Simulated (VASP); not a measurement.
# PbI2 (P-3m1) in VASP: further runs, part 2 of 2

VASP 6.6.1. Earlier steps stand in the parts before.

## (3) Relaxation of cell and atoms, PBE+D3(BJ)

The input, INCAR:

```
PREC = Accurate
ENCUT = 600
EDIFF = 1E-6
ISMEAR = 0
SIGMA = 0.02
LREAL = False
LASPH = True
NELM = 100
ALGO = Normal
ISIF = 3
LWAVE = False
LCHARG = False
GGA = PE
IVDW = 12
IBRION = 2
NSW = 100
EDIFFG = -0.005
```

The input, KPOINTS:

```
Automatic mesh
0
Gamma
  6 6 4
```

The input, POSCAR:

```
PbI2
1.0
    4.5550000000      0.0000000000      0.0000000000
   -2.2775000000      3.9447457142      0.0000000000
    0.0000000000      0.0000000000      6.9770000000
Pb I
1 2
Direct
    0.0000000000      0.0000000000      0.0000000000
    0.3333333333      0.6666666667      0.2650000000
    0.6666666667      0.3333333333      0.7350000000
```

Potentials or basis: VASP PAW PBE potentials, release 64 (Pb_d, I).

The run is started by

```bash
$ cat potpaw_PBE.64/Pb_d/POTCAR potpaw_PBE.64/I/POTCAR > POTCAR
$ mpirun -np 1 vasp_std > vasp.out
```

OUTCAR:

```text
PREC = Accurate
   ENCUT = 600
   EDIFF = 1E-6
   ISMEAR = 0
   LREAL = False
   LASPH = True
   NELM = 100
   ISIF = 3
   GGA = PE
   IVDW = 12
   IBRION = 2
   NSW = 100
   EDIFFG = -0.005
 IVDW          = 12

 ion  position               nearest neighbor table
   1  0.000  0.000  0.000-   2 3.21   3 3.21   2 3.21   3 3.21   3 3.21   2 3.21
   2  0.333  0.667  0.265-   1 3.21   1 3.21   1 3.21
   3  0.667  0.333  0.735-   1 3.21   1 3.21   1 3.21

  LATTYP: Found a hexagonal cell.
 ALAT       =     4.5550000000
 C/A-ratio  =     1.5317233809

  Lattice vectors:

 A1 = (   4.5550000000,   0.0000000000,   0.0000000000)
 A2 = (  -2.2775000000,   3.9447457142,   0.0000000000)
 A3 = (   0.0000000000,   0.0000000000,   6.9770000000)

Analysis of symmetry for initial positions (statically):
=====================================================================
 Subroutine PRICEL returns:
 Original cell was already a primitive cell.

 Routine SETGRP: Setting up the symmetry group for a
 hexagonal supercell.

 Subroutine GETGRP returns: Found 12 space group operations
 (whereof 12 operations were pure point group operations)
 out of a pool of 24 trial point group operations.

The static configuration has the point symmetry D_3d.

Analysis of symmetry for dynamics (positions and initial velocities):
=====================================================================
 Subroutine PRICEL returns:
 Original cell was already a primitive cell.

 Routine SETGRP: Setting up the symmetry group for a
 hexagonal supercell.

 Subroutine GETGRP returns: Found 12 space group operations
 (whereof 12 operations were pure point group operations)
 out of a pool of 24 trial point group operations.

The dynamic configuration has the point symmetry D_3d.

 Subroutine INISYM returns: Found 12 space group operations
[... 89 lines left out ...]
   PREC   = accura    normal or accurate (medium, high low for compatibility)
   ISTART =      0    job   : 0-new  1-cont  2-samecut
   ICHARG =      2    charge: 1-file 2-atom 10-const
   ISPIN  =      1    spin polarized calculation?
   LNONCOLLINEAR =      F non collinear calculations
   LSORBIT =      F    spin-orbit coupling
   LASPH  =      T    aspherical Exc in radial PAW
   ENCUT  =  600.0 eV  44.10 Ry    6.64 a.u.   9.10  9.10 13.93*2*pi/ulx,y,z
   NELM   =    100;   NELMIN=  2; NELMDL= -5     # of ELM steps
   EDIFF  = 0.1E-05   stopping-criterion for ELM
   LREAL  =      F    real-space projection
   EDIFFG = -.5E-02   stopping-criterion for IOM
   NSW    =    100    number of steps for IOM
   IBRION =      2    ionic relax: 0-MD 1-quasi-New 2-CG
   NFREE  =      1    steps in history (QN), initial steepest desc. (CG)
   ISIF   =      3    stress and relaxation
   ISYM   =      2    0-nonsym 1-usesym 2-fastsym
   POTIM  = 0.5000    time-step for ionic-motion
   TEBEG  =    0.0;   TEEND  =   0.0 temperature during run
   PSTRESS=    0.0 pullay stress
   NELECT =      28.0000    total number of electrons
   NUPDOWN=      -1.0000    fix difference up-down
   EMIN   =  10.00;   EMAX   =-10.00  energy-range for DOS
   EFERMI =   0.00;   METHOD = LEGACY
   ISMEAR =     0;   SIGMA  =   0.02  broadening in eV -4-tet -1-fermi 0-gaus
   EFERMI_NEDOS =   21; number of points for ismear=-14 and -15
   IALGO  =     38    algorithm
   IMIX   =      4    mixing-type and parameters
     AMIX     =   0.40;   BMIX     =  1.00
     AMIX_MAG =   1.60;   BMIX_MAG =  1.00
  volume/ion in A,a.u.               =      41.79       282.00
  Fermi-wavevector in a.u.,A,eV,Ry     =   0.993273  1.877015 13.423400  0.986592
  Thomas-Fermi vector in A             =   2.125144
   LORBIT       =      0    0 simple, 1 ext, 2 COOP (PROOUT), +10 PAW based schemes
   GGA     = PE    functional components
   LHFCALC =     F    Hartree Fock is set to
   AEXX    =    0.0000 exact exchange contribution
   IVDW    =    12    specifies the selected vdW correction
   LEPSILON=     F    determine dielectric tensor
   LRPA    =     F    only Hartree local field effects (RPA)
 conjugate gradient relaxation of ions
 non-spin polarized calculation
 Gauss-broadening in eV      SIGMA  =   0.02
  energy-cutoff  :      600.00
  volume of cell :      125.36
 maximum number of plane-waves:      4203
   NGX = 19   NGY = 19   NGZ = 27

--------------------------------------- Ionic step        1  -------------------------------------------

 number of electron      28.0000003 magnetization

 Free energy of the ion-electron system (eV)
  ---------------------------------------------------
  ext. energy  EPLUGINS =         0.00000000
  ---------------------------------------------------
  free energy    TOTEN  =        -8.55080676 eV

  energy without entropy =       -8.55080676  energy(sigma->0) =       -8.55080676

------------------------ aborting loop because EDIFF is reached ----------------------------------------

 Edisp (eV)   -0.91082

 E8    (eV) :    -0.4251
[... 319 lines left out ...]
--------------------------------------- Ionic step        9  -------------------------------------------

 number of electron      28.0000002 magnetization

 Free energy of the ion-electron system (eV)
  ---------------------------------------------------
  ext. energy  EPLUGINS =         0.00000000
  ---------------------------------------------------
  free energy    TOTEN  =        -8.55853968 eV

  energy without entropy =       -8.55853968  energy(sigma->0) =       -8.55853968

 E-fermi :   2.8238     XC(G=0):  -8.1443

 val. band max:        2.7307956756   @ k =   0.0000   0.0000   0.5000
 cond. band min:       4.9147014365   @ k =   0.0000   0.0000   0.5000
 fundamental gap:      2.1839057608
 Fermi energy:         2.8237678215

 k-point     1 :       0.0000    0.0000    0.0000
  band No.  band energies     occupation
      1     -13.4715      2.00000
      2     -13.4715      2.00000
      3     -13.4574      2.00000
      4     -13.4511      2.00000
      5     -13.4511      2.00000
      6      -9.4939      2.00000
[... 527 lines left out ...]
  FREE ENERGIE OF THE ION-ELECTRON SYSTEM (eV)
  ---------------------------------------------------
  free  energy   TOTEN  =        -9.4691320145 eV

  energy  without entropy=       -9.4691320145  energy(sigma->0) =       -9.46913201

 reached required accuracy - stopping structural energy minimisation
```

OSZICAR:

```text
N       E                     dE             d eps       ncg     rms          rms(c)
DAV:   1     0.245440716920E+03    0.24544E+03   -0.12929E+04   864   0.155E+03
DAV:   2     0.129583086204E+02   -0.23248E+03   -0.22733E+03  1022   0.345E+02
DAV:   3    -0.802107977274E+01   -0.20979E+02   -0.20851E+02  1150   0.110E+02
DAV:   4    -0.870849939040E+01   -0.68742E+00   -0.68455E+00  1144   0.240E+01
[... 70 lines left out ...]
DAV:   3    -0.855863085641E+01    0.12461E-02   -0.24894E-03  1118   0.601E-01    0.788E-02
DAV:   4    -0.855853977863E+01    0.91078E-04   -0.26897E-04  1196   0.183E-01    0.250E-02
DAV:   5    -0.855853829935E+01    0.14793E-05   -0.34632E-05  1240   0.642E-02    0.133E-02
DAV:   6    -0.855853964531E+01   -0.13460E-05   -0.39084E-06   874   0.175E-02    0.346E-03
DAV:   7    -0.855853967800E+01   -0.32693E-07   -0.24885E-07   474   0.438E-03
   9 F= -.94691320E+01 E0= -.94691320E+01  d E =-.372768E-03
```

CONTCAR:

```text
PbI2
   1.00000000000000
     4.5571198806290125    0.0000000000000000   -0.0000000000000000
    -2.2785599403145063    3.9465815846776766   -0.0000000000000000
    -0.0000000000000000    0.0000000000000000    6.9754701555577210
  Pb              I
     1     2
Direct
     0.0000000000000000    0.0000000000000000    0.0000000000000000
     0.3333333332999970    0.6666666667000030    0.2708380528915635
     0.6666666667000030    0.3333333332999970    0.7291619471084366

  0.00000000E+00  0.00000000E+00  0.00000000E+00
  0.00000000E+00  0.00000000E+00  0.00000000E+00
  0.00000000E+00  0.00000000E+00  0.00000000E+00
```

Run time: 4 min. Hardware: 1 thread of AMD EPYC 7R43 (Zen 3), shared host; peak memory 0.27 GiB.

What came out:

```yaml
Free_energy: -9.4691 eV
Relaxed_volume: 41.82 Å³/atom
Relaxed_cell: a = 4.557 Å, b = 4.557 Å, c = 6.975 Å, α = 90.00°, β = 90.00°, γ = 120.00°
Space_group_after_relaxing_to_0.1_Å: P-3m1 (No. 164)
Energy_gained_by_relaxing: 2.5 meV/atom
Ionic_steps: 9
Pressure_after_relaxing: 0.0 GPa
Largest_force_after_relaxing: 0.004 eV/Å
Band_gap_on_the_k_mesh: 2.18 eV
Dispersion_energy_per_atom: -0.304 eV
```

Forces in eV/Å, atoms in the order of the input:
```
Pb   0.000  0.000  0.000
I    0.000  0.000  0.004
I    0.000  0.000 -0.004
```

Step by step:
| step | energy change (eV) | largest force (eV/Å) | pressure (GPa) | volume (Å³) |
| --- | --- | --- | --- | --- |
| 1 | 0.0000 | 0.1783 | 0.54 | 125.36 |
| 2 | -0.0051 | 0.0408 | -0.13 | 127.94 |
| 3 | -0.0052 | 0.0554 | -0.06 | 127.66 |
| 4 | -0.0056 | 0.0504 | -0.09 | 127.47 |
| 5 | -0.0065 | 0.0348 | -0.03 | 126.87 |
| 6 | -0.0071 | 0.0028 | 0.01 | 125.69 |
| 7 | -0.0071 | 0.0090 | 0.00 | 125.91 |
| 8 | -0.0073 | 0.0076 | 0.00 | 125.76 |
| 9 | -0.0075 | 0.0038 | 0.01 | 125.45 |

Final structure:
```
Pb I
1.0
     4.55712    0.00000    0.00000
    -2.27856    3.94658    0.00000
     0.00000    0.00000    6.97547
Pb I
1 2
Direct
  0.00000 0.00000 0.00000
  0.33333 0.66667 0.27084
  0.66667 0.33333 0.72916
```

Levels at points of the mesh, in eV from the valence-band top:
| k point | band 10 | band 11 | band 12 | band 13 | band 14 | band 15 | band 16 | band 17 | band 18 |
| --- | --- | --- | --- | --- | --- | --- | --- | --- | --- |
| (0.00, 0.00, 0.00) | -1.01 | -1.01 | -0.96 | -0.96 | -0.77 | 2.47 | 3.30 | 3.30 | 6.40 |
| (0.50, 0.00, 0.00) | -2.48 | -2.08 | -1.70 | -0.79 | -0.40 | 2.77 | 3.54 | 4.56 | 4.97 |
| (0.00, 0.00, 0.50) | -1.17 | -1.17 | -0.76 | -0.76 | 0.00 | 2.18 | 3.10 | 3.10 | 6.26 |
| (0.50, 0.00, 0.50) | -1.83 | -1.75 | -1.44 | -1.21 | -0.72 | 3.10 | 3.62 | 4.02 | 5.74 |

Caveat: spin-orbit coupling is left out, which moves the levels of the heavy elements. A k mesh can miss the band edges.
